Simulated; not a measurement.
## Two states of GdGa2

```yaml
crystal:
  lattice:
    - [4.26569, 0.00000, 0.00000]
    - [-4.26569, 7.38839, 0.00000]
    - [0.00000, 0.00000, 4.17882]
  atoms:
    - { symbol: Gd, position: [0.00000, 0.00000, 0.00000] }
    - { symbol: Gd, position: [0.00000, 0.50000, 0.00000] }
    - { symbol: Ga, position: [0.33330, 0.33335, 0.50000] }
    - { symbol: Ga, position: [0.33330, 0.83335, 0.50000] }
    - { symbol: Ga, position: [0.66660, 0.16665, 0.50000] }
    - { symbol: Ga, position: [0.66660, 0.66665, 0.50000] }
```

The numbers come from plane-wave PAW DFT: PBE, with U_eff = 4.89 eV on Gd f (all-electron-ortho-atomic projectors), 420 eV, 6×3×6 Γ-centred k points, gaussian occupations (width 0.1663 eV). Nothing was relaxed.

State A: Gd1 up, Gd2 down (collinear spin). State B: Gd1 up, Gd2 up (collinear spin).

**Question.** Compare the two self-consistent states.

**Answer.** State A is lower by 4.0 meV an atom at zero smearing; in free energy at this smearing B lies +3.3 meV an atom from A. So small a gap isn't resolved on this mesh where a state is a metal.

```json
{"state": "A", "free energy (meV/atom)": "0.0", "largest moment in a small sphere (μB)": "7.16", "net moment (μB/cell)": "0.00", "gap on mesh (eV)": "metal", "pressure (GPa)": "-1.1", "largest force (eV/Å)": "0.02"}
{"state": "B", "free energy (meV/atom)": "3.3", "largest moment in a small sphere (μB)": "7.13", "net moment (μB/cell)": "14.44", "gap on mesh (eV)": "metal", "pressure (GPa)": "-1.1", "largest force (eV/Å)": "0.00"}
```

Origin: a database entry at a rescaled volume. Caveats: wide smearing.

Of two timed runs behind this (inputs of 6 atoms), the shorter needed 2.6 min of wall time and the longer 4.6 min, on one thread (processor not recorded). The program was a development build.
